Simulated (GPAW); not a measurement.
This GPAW 26.7.0 run on TaS2 needs a look.

File run.py:

```python
import numpy as np
from ase.dft.bandgap import bandgap
from ase.io import read, write
from gpaw import GPAW, PW
from gpaw.response.df import DielectricFunction

atoms = read('TaS2.cif')

calc = GPAW(mode=PW(450),
            xc='LDA',
            kpts={'size': (5, 5, 1), 'gamma': True},
            occupations={'name': 'fermi-dirac', 'width': 0.05},
            setups={'Ta': '5:d,5.0'},
            nbands=-20,
            convergence={'density': 1e-06},
            maxiter=100,
            txt='gpaw.txt')
atoms.calc = calc
energy = atoms.get_potential_energy()
calc.write('gs.gpw')
write('result.traj', atoms)
print(f'Energy: {energy:.6f} eV')
print('Fermi level:', round(calc.get_fermi_level(), 4), 'eV')
print(f'Gap: {bandgap(calc)[0]:.4f} eV, direct: {bandgap(calc, direct=True)[0]:.4f} eV')

dense = calc.fixed_density(kpts={'size': (6, 6, 3), 'gamma': True},
                           nbands=24, convergence={'bands': 18},
                           update_fermi_level=True, txt='dense.txt')
dense.write('dense.gpw', mode='all')

df = DielectricFunction('dense.gpw', frequencies={'type': 'nonlinear', 'domega0': 0.1, 'omega2': 10},
                        eta=0.1, ecut=40, nbands=18, txt='df.txt')
for i, q_c in enumerate([[0.1666666667, 0.1666666667, 0.3333333333], [0.3333333333, 0.3333333333, 0.6666666667]]):
    eels0, eels = df.get_eels_spectrum(xc='ALDA', q_c=q_c, filename=f'eels_{i}.csv')
    q = np.linalg.norm(2 * np.pi * np.array(q_c) @ atoms.cell.reciprocal())
    w = df.get_frequencies()
    print(f'|q| = {q:.4f} 1/A: loss peak at {w[eels[w < 45].argmax()]:.3f} eV (below 45 eV)')
```

The input TaS2.cif:

```cif
data_TaS2
_cell_length_a 3.42527356
_cell_length_b 3.42527356
_cell_length_c 12.87722026
_cell_angle_alpha 90.00000000
_cell_angle_beta 90.00000000
_cell_angle_gamma 120.00000000
_space_group_name_H-M_alt 'P6_3/mmc'
_space_group_name_Hall '-P 6c 2c'
_space_group_IT_number 194
loop_
_space_group_symop_operation_xyz
'x,y,z'
'-x,-y,-z'
'x-y,x,z+1/2'
'-x+y,-x,-z+1/2'
'-y,x-y,z'
'y,-x+y,-z'
'-x,-y,z+1/2'
'x,y,-z+1/2'
'-x+y,-x,z'
'x-y,x,-z'
'y,-x+y,z+1/2'
'-y,x-y,-z+1/2'
'-y,-x,-z+1/2'
'y,x,z+1/2'
'-x,-x+y,-z'
'x,x-y,z'
'-x+y,y,-z+1/2'
'x-y,-y,z+1/2'
'y,x,-z'
'-y,-x,z'
'x,x-y,-z+1/2'
'-x,-x+y,z+1/2'
'x-y,-y,-z'
'-x+y,y,z'
loop_
_atom_site_label
_atom_site_type_symbol
_atom_site_symmetry_multiplicity
_atom_site_Wyckoff_symbol
_atom_site_fract_x
_atom_site_fract_y
_atom_site_fract_z
_atom_site_occupancy
Ta1 Ta 2 b 0.0000000000 0.0000000000 0.7500000000 1
S1 S 4 f 0.3333333333 0.6666666667 0.3734672200 1
```

Potentials or basis: the program's PAW data sets (release 1.2.1) made for this functional, other valence, pw.

Launch:

```bash
$ OMP_NUM_THREADS=1 python run.py
```

gpaw.txt:

```text
__  _  _
 | _ |_)|_||  |
 |__||  | ||/\| - 26.7.0

Input parameters:
  mode=PW(ecut=450.00000000000006),
  convergence={'density': 1e-06},
  kpts=MonkhorstPack(size=(5, 5, 1), gamma=True),
  maxiter=100,
  nbands=-20,
  occupations=Occupations(name='fermi-dirac', width=0.05),
  setups={'Ta': '5:d,5.0'},
  xc=XC(name='LDA')

Diagonalizing LCAO Hamiltonian
Converting LCAO to pw mode

            S

       Ta
            S

         S

       Ta
         S

Atoms  # Å, Bohr magnetons
|   | symbol |         x |        y |         z |    initial magnetic moments |
[... 131 lines left out ...]
  SVD Regularization: 0.005
  Good broyden scale: 1.0
  Trust region scale: 1.0
  Backstep threshold: 4.0
  History deletion threshold: 6.0
  Fourier metric: weight=20.0, sigma=0.015

occupation numbers:
  Fermi-Dirac:
    width: 0.0500  # eV

poisson solver:
  ecut: 3600.0000000000005  # eV

xc functional:
  name: None

convergence criteria:
- Maximum integral of absolute [dens]ity change: 1e-06 electrons / valence electron
- Maximum [total energy] change in last 3 cyles: 0.0005 eV / valence electron
- Maximum integral of absolute [eigenst]ate change: 4e-08 eV^2 / valence electron
maximum number of iterations: 100

SCF iterations
|iter     | |      energy | eigst |  dens |
|---------|-|-------------|-------|-------|
|iter:   1| |  -37.459046 | +0.28 |       |
|iter:   2| |  -36.901761 | -1.08 | -0.85 |
|iter:   3| |  -35.094823 | -1.10 | -0.91 |
|iter:   4| |  -35.086735 | -2.12 | -1.39 |
|iter:   5| |  -35.214064 | -2.15 | -1.64 |
|iter:   6| |  -35.106024 | -2.34 | -1.61 |
|iter:   7| |  -35.113459 | -3.42 | -1.99 |
|iter:   8| |  -35.115558c| -4.30 | -2.64 |
|iter:   9| |  -35.115888c| -5.08 | -3.24 |
|iter:  10| |  -35.115894c| -5.88 | -3.65 |
|iter:  11| |  -35.115882c| -6.90 | -4.21 |
|iter:  12| |  -35.115880c| -7.76c| -4.73 |
|iter:  13| |  -35.115881c| -7.95c| -5.03 |
|iter:  14| |  -35.115882c| -8.46c| -5.54 |
|iter:  15| |  -35.115882c| -8.89c| -6.10c|

Converged in 15 steps
Energy contributions relative to reference atoms: (reference = -891142.974957)

Energy contributions:
  Kinetic:         -28.130479
  Coulomb:          15.441070
  Zero:              0.804395
  External:          0.000000
  Xc:              -23.218151
  Entropy:          -0.025435
  Spinorbit:         0.000000
  ----------------------------
  Free energy:     -35.128600
  Extrapolated:    -35.115882

dipole moment: (-10.133019, -17.550904, 0.000169)  # |e|*Ang

Fermi level: 5.565
[... 26 lines left out ...]
# Writing to gs.gpw (mode='')
```

On the terminal:

```text
Energy: -35.115882 eV
Fermi level: 5.5652 eV
[... 1 line left out ...]
|q| = 0.6327 1/A: loss peak at 6.306 eV (below 45 eV)
|q| = 1.2654 1/A: loss peak at 6.306 eV (below 45 eV)
```

**Question.** What happened, and what is wrong with the input?

**Answer.** The run converged. The input holds a flaw that was put in on purpose: far too few empty bands in the response. The program doesn't stop on it, so the numbers can't be trusted though the run ends normally.

Time and hardware: the GPAW run behind this (6 atoms in its input) took 64 s on one thread of Arm Neoverse V1. The host was shared with other jobs.
